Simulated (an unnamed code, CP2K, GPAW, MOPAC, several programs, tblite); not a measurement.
# BaSrO2 (P4/mmm) from semi-empirical methods to plane-wave DFT

BaSrO2 (P4/mmm) from a database structure, relaxed with r2SCAN in the unnamed code, was computed with several methods. Space group P4/mmm (No. 123), tetragonal; a = 3.800 Å, c = 5.368 Å in the conventional setting, 19.38 Å³ an atom. Ba has 6 O at 2.68–2.69 Å; Sr has 6 O at 2.68–2.69 Å; O has 2 Ba at 2.68 Å and 4 Sr at 2.69 Å; O has 2 Sr at 2.68 Å and 4 Ba at 2.69 Å. Spin-unpolarised throughout; all numbers are computed.

```yaml
crystal:
  lattice:
    - [3.79958, 0.00000, 0.00000]
    - [0.00000, 3.79958, 0.00000]
    - [0.00000, 0.00000, 5.36841]
  atoms:
    - { symbol: Ba, position: [0.50000, 0.50000, 0.50000] }
    - { symbol: Sr, position: [0.00000, 0.00000, 0.00000] }
    - { symbol: O, position: [0.50000, 0.50000, 0.00000] }
    - { symbol: O, position: [0.00000, 0.00000, 0.50000] }
```

Gaps and times are for a single point on this cell; volume and bulk modulus come from each method's own relaxation or energy curve at fixed shape, which is too stiff where a cell has free coordinates or axes. Times are rough, from shared hosts (Arm Neoverse V1), and each method has its own mesh and cell size. A dagger marks a closed or tiny gap in a crystal that DFT finds insulating: a failure of the method or a wrong SCF state. A double dagger marks a value from a curve with shape and coordinates held. PM6 (MOPAC): levels, charges or heat of formation failed a check of plausibility, so no values are given. PM6 (MOPAC), PM7 (MOPAC), GFN2-xTB (tblite) treat a cluster of cells at its zone centre, which samples few k points: where these miss a band edge, the gap comes out too large for that reason alone. Gaps from k meshes are read at a limited set of points (mesh, symmetry points, PBE's band edges), so each method's own least gap may be somewhat smaller. xTB and the PM methods were fitted mostly to molecules, and can miss a solid's gap by electronvolts. Minimal bases can be far off for gaps. d marks a direct gap, i an indirect one (no mark: not told apart), a dash a value that wasn't computed or didn't pass its checks.

```tsv
method	kind	gap (eV)	own volume (Å³/atom)	bulk modulus (GPa)	atoms computed	processor time
light PBE (260 eV and a coarse mesh)	light plane-wave	2.20 i	–	–	4	1.4 s
PM7 (MOPAC)	semi-empirical	1.28	–	–	72	–
PBE	semilocal	2.24 i	19.72	75‡	4	6.5 s
PM6 (MOPAC)	semi-empirical	–	–	–	72	–
PBE/SZV (CP2K)	small basis	overlap 0.19†	–	–	4	–
GFN2-xTB (tblite)	tight binding	0.00†	–	–	72	–
r2SCAN	semilocal	2.62 i	19.38	83‡	4	15 s
PBE/DZVP (CP2K)	small basis	2.33 i	20.19‡	74‡	4	–
PBE/single zeta (GPAW)	small basis	1.93 i	–	–	4	–
```

Against r2SCAN (2.62 eV) and with closed or daggered gaps left aside, the nearest gap at the points sampled is that of PBE/DZVP (CP2K) (-0.29 eV) and the farthest that of PM7 (MOPAC) (-1.34 eV). r2SCAN is only a yardstick of convenience: semilocal gaps usually lie below measured ones, which GLLB-SC and hybrids aim to mend.

Volumes against r2SCAN's: PBE +1.8 %.

Runs without a result: GFN1-xTB (tblite) (single point), GLLB-SC (GPAW) (single point).

The runs are scalar-relativistic, without spin-orbit coupling.
